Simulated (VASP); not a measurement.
# FeNi (Tetrataenite) (P4/mmm) in VASP: further runs, part 2 of 2

VASP 6.6.1.

## Step 4: Single point, PBE, collinear spin, ferromagnetic start

INCAR reads:

```
SYSTEM = FeNi
PREC = Accurate
ENCUT = 460
EDIFF = 1E-4
ISMEAR = 0
SIGMA = 0.15
LREAL = .False.
LASPH = .True.
NELM = 100
ALGO = Normal
ISIF = 2
LWAVE = .False.
LCHARG = .False.
ISPIN = 2
MAGMOM = 1 3
LORBIT = 11
LMAXMIX = 4
GGA = PE
NBANDS = 20
ADDGRID = .False.
```

KPOINTS reads:

```
Automatic mesh
0
Gamma
  8 8 6
  0 0 0
```

POSCAR reads:

```
FeNi
1.0
    2.5330000000      0.0000000000      0.0000000000
    0.0000000000      2.5330000000      0.0000000000
    0.0000000000      0.0000000000      3.5820000000
Ni Fe
1 1
Direct
    0.5000000000      0.5000000000      0.5000000000
    0.0000000000      0.0000000000      0.0000000000
```

Potentials or basis: VASP PAW PBE potentials, release 64 (Ni, Fe).

Run with:

```
cat potpaw_PBE.64/Ni/POTCAR potpaw_PBE.64/Fe/POTCAR > POTCAR
mpirun -np 1 vasp_std > vasp.out
```

OUTCAR:

```text
SYSTEM = FeNi
   PREC = Accurate
   ENCUT = 460
   EDIFF = 1E-4
   ISMEAR = 0
   LREAL = .False.
   LASPH = .True.
   NELM = 100
   ISIF = 2
   ISPIN = 2
   LORBIT = 11
   GGA = PE

 Found     60 irreducible k-points:

 Following reciprocal coordinates:
            Coordinates               Weight
  0.000000  0.000000  0.000000      1.000000
  0.125000  0.000000  0.000000      4.000000
  0.250000  0.000000  0.000000      4.000000
  0.375000  0.000000  0.000000      4.000000
  0.500000  0.000000  0.000000      2.000000
  0.125000  0.125000  0.000000      4.000000
   k-points           NKPTS =     60   k-points in BZ     NKDIM =     60   number of bands    NBANDS=     20
   number of dos      NEDOS =    301   number of ions     NIONS =      2
   total plane-waves  NPLWV =   9072
   dimension x,y,z NGX =    18 NGY =   18 NGZ =   28
   dimension x,y,z NGXF=    36 NGYF=   36 NGZF=   56
   ions per type =               1   1
   NGX,Y,Z   is equivalent  to a cutoff of  11.81, 11.81, 13.00 a.u.
   NGXF,Y,Z  is equivalent  to a cutoff of  23.63, 23.63, 25.99 a.u.
 SYSTEM =  FeNi
   PREC   = accura    normal or accurate (medium, high low for compatibility)
   ISTART =      0    job   : 0-new  1-cont  2-samecut
   ICHARG =      2    charge: 1-file 2-atom 10-const
   ISPIN  =      2    spin polarized calculation?
   LNONCOLLINEAR =      F non collinear calculations
   LSORBIT =      F    spin-orbit coupling
   LASPH  =      T    aspherical Exc in radial PAW
   ENCUT  =  460.0 eV  33.81 Ry    5.81 a.u.   4.43  4.43  6.26*2*pi/ulx,y,z
   NELM   =    100;   NELMIN=  2; NELMDL= -5     # of ELM steps
   EDIFF  = 0.1E-03   stopping-criterion for ELM
   LREAL  =      F    real-space projection
   EDIFFG = 0.1E-02   stopping-criterion for IOM
   NSW    =      0    number of steps for IOM
   IBRION =     -1    ionic relax: 0-MD 1-quasi-New 2-CG
[... 8 lines left out ...]
   EMIN   =  10.00;   EMAX   =-10.00  energy-range for DOS
   EFERMI =   0.00;   METHOD = LEGACY
   ISMEAR =     0;   SIGMA  =   0.15  broadening in eV -4-tet -1-fermi 0-gaus
   EFERMI_NEDOS =   21; number of points for ismear=-14 and -15
   IALGO  =     38    algorithm
[... 12 lines left out ...]
   LRPA    =     F    only Hartree local field effects (RPA)
 spin polarized calculation
 Gauss-broadening in eV      SIGMA  =   0.15
  energy-cutoff  :      460.00
  volume of cell :       22.98
 maximum number of plane-waves:       537
 NGX is ok and might be reduce to    18
   NGX =  9   NGY =  9   NGZ = 13

 number of electron      17.9999995 magnetization       3.3452997

 Free energy of the ion-electron system (eV)
  ---------------------------------------------------
  ext. energy  EPLUGINS =         0.00000000
  ---------------------------------------------------
  free energy    TOTEN  =       -13.85443554 eV

  energy without entropy =      -13.84068881  energy(sigma->0) =      -13.84756218

 E-fermi :   7.2972     XC(G=0): -12.9885

 val. band max:        7.2655846969   @ k =   0.3750   0.3750   0.0000
 cond. band min:       7.3367423640   @ k =   0.2500   0.2500   0.1667
 fundamental gap:      0.0711576671
 Fermi energy:         7.2971662142

 spin component 1

 k-point     1 :       0.0000    0.0000    0.0000
  band No.  band energies     occupation
      1      -1.3610      1.00000
      2       2.3583      1.00000
      3       3.0031      1.00000
      4       4.7934      1.00000
      5       4.7934      1.00000
      6       4.8273      1.00000
[... 12 lines left out ...]
     19      33.8664      0.00000
[... 99 lines left out ...]
      4       4.5061      1.00000
      5       5.0039      1.00000
      6       5.0578      1.00000
[... 12 lines left out ...]
     19      30.3068      0.00000
     20      31.2197      0.00000

 [... further k-points ...]

 spin component 2

 k-point     1 :       0.0000    0.0000    0.0000
  band No.  band energies     occupation
      1      -1.2614      1.00000
      2       3.5319      1.00000
      3       4.2211      1.00000
      4       6.0595      1.00000
      5       6.0596      1.00000
      6       6.5012      1.00000
[... 12 lines left out ...]
     19      34.1550      0.00000
[... 99 lines left out ...]
      4       5.7756      1.00000
      5       6.0459      1.00000
      6       6.6626      1.00000
[... 12 lines left out ...]
     19      30.7471      0.00000
     20      31.2494      0.00000

 [... further k-points ...]
[... 5 lines left out ...]
  --------------------------------------------------------------------------------------
  -------------------------------------------------------------------------------------
  Total       -0.5059037     -0.5059037     -0.4718781      0.0000000      0.0000000      0.0000000
  in kB      -35.2681369    -35.2681369    -32.8961017      0.0000000      0.0000000      0.0000000
  external PRESSURE =     -34.4774585 kB  Pullay stress =       0.0000000 kB

 VOLUME and BASIS-vectors are now :
 -----------------------------------------------------------------------------
  energy-cutoff  :      460.00
  volume of cell :       22.98
      direct lattice vectors                 reciprocal lattice vectors
     2.533000000  0.000000000  0.000000000     0.394788788  0.000000000  0.000000000
     0.000000000  2.533000000  0.000000000     0.000000000  0.394788788  0.000000000
     0.000000000  0.000000000  3.582000000     0.000000000  0.000000000  0.279173646

 POSITION                                       TOTAL-FORCE (eV/Angst)
 -----------------------------------------------------------------------------------
      1.26650      1.26650      1.79100         0.000000      0.000000      0.000000
      0.00000      0.00000      0.00000         0.000000      0.000000      0.000000
 -----------------------------------------------------------------------------------
    total drift:                                0.000000     -0.000000     -0.000000

  FREE ENERGIE OF THE ION-ELECTRON SYSTEM (eV)
  ---------------------------------------------------
  free  energy   TOTEN  =       -13.8544355420 eV

  energy  without entropy=      -13.8406888124  energy(sigma->0) =      -13.84756218

 total charge

# of ion       s       p       d       tot
------------------------------------------
    1        0.508   0.514   8.300   9.321
    2        0.467   0.490   6.171   7.128
--------------------------------------------------
tot          0.974   1.003  14.472  16.449

 magnetization (x)

# of ion       s       p       d       tot
------------------------------------------
    1       -0.027  -0.059   0.744   0.657
    2        0.003  -0.017   2.716   2.701
--------------------------------------------------
tot         -0.025  -0.077   3.460   3.358
```

OSZICAR:

```text
N       E                     dE             d eps       ncg     rms          rms(c)
DAV:   1     0.792843828738E+02    0.79284E+02   -0.78358E+03  5264   0.113E+03
DAV:   2    -0.117606451251E+02   -0.91045E+02   -0.81598E+02  4864   0.205E+02
DAV:   3    -0.158248544552E+02   -0.40642E+01   -0.38994E+01  5416   0.533E+01
DAV:   4    -0.158666030783E+02   -0.41749E-01   -0.41726E-01  5468   0.493E+00
DAV:   5    -0.158676600593E+02   -0.10570E-02   -0.10569E-02  5336   0.780E-01    0.147E+01
DAV:   6    -0.142875352565E+02    0.15801E+01   -0.79709E+00  5352   0.575E+01    0.977E+00
DAV:   7    -0.141684215927E+02    0.11911E+00   -0.22209E+00  5872   0.346E+01    0.884E+00
DAV:   8    -0.139091234243E+02    0.25930E+00   -0.13046E+00  6252   0.269E+01    0.460E+00
DAV:   9    -0.138661657980E+02    0.42958E-01   -0.98786E-02  7316   0.704E+00    0.176E+00
DAV:  10    -0.138544021829E+02    0.11764E-01   -0.92053E-03  7496   0.196E+00    0.521E-01
DAV:  11    -0.138544304572E+02   -0.28274E-04   -0.12469E-03  6244   0.444E-01    0.147E-01
DAV:  12    -0.138544355420E+02   -0.50848E-05   -0.12965E-04  3272   0.254E-01
   1 F= -.13854436E+02 E0= -.13847562E+02  d E =-.137467E-01  mag=     3.3472
```

It took 24 s on 1 thread of Intel Xeon 6975P-C (Granite Rapids), shared host; peak memory 0.16 GiB.

The run converged, but some of its settings lie outside the range that counts as converged, so its numbers aren't taken as properties of the crystal.

What came out:

```
Free energy                                           : -13.8544 eV
Pressure                                              : -3.4 GPa
Band gap on the k mesh                                : none (metal or under the smearing width)
Net moment                                            : 3.35 μB per cell
Site moments                                          : Ni +0.66; Fe +2.70 μB
Valence electrons inside the program's atomic spheres : Ni 9.32; Fe 7.13
```

## Step 5: Single point, PBE, collinear spin, ferromagnetic start

INCAR is that of step 4.

KPOINTS is that of step 4.

POSCAR reads:

```
FeNi
1.0
    2.5330000000      0.0000000000      0.0000000000
    0.0000000000      2.5330000000      0.0000000000
    0.0000000000      0.0000000000      3.5820000000
Ni Fe
1 1
Direct
    0.5339710000      0.5117440000      0.5320560000
   -0.0338950000     -0.0032900000      0.0206200000
```

Run with:

```
cat potpaw_PBE.64/Ni/POTCAR potpaw_PBE.64/Fe/POTCAR > POTCAR
mpirun -np 1 vasp_std > vasp.out
```

Wall time 58 s (1 thread of Intel Xeon 6975P-C (Granite Rapids), shared host); peak memory 0.23 GiB.

The run converged, but some of its settings lie outside the range that counts as converged, so its numbers aren't taken as properties of the crystal.

Results:

```yaml
Free_energy: -13.7818 eV
Pressure: -1.8 GPa
Largest_force: 0.817 eV/Å
Band_gap_on_the_k_mesh: none (metal or under the smearing width)
Net_moment: 3.33 μB per cell
Site_moments: Ni +0.66; Fe +2.69 μB
Valence_electrons_inside_the_program's_atomic_spheres: Ni 9.33; Fe 7.14
```

## Step 6: For comparison

An earlier run on the cell as given: functional PBE; potentials or basis VASP PAW PBE potentials, release 64 (Ni, Fe); cutoff 520 eV; k mesh 10 × 10 × 8; occupations fermi-dirac, width 0.05 eV; collinear spin, ferromagnetic start; starting moments [1.0, 3.0] μB.

- Pressure: -2.6 GPa
- Band gap on the k mesh: none (metal or under the smearing width)
- Net moment: 3.31 μB per cell
- Site moments: Ni +0.64; Fe +2.69 μB
- Valence electrons inside the program's atomic spheres: Ni 9.32; Fe 7.12
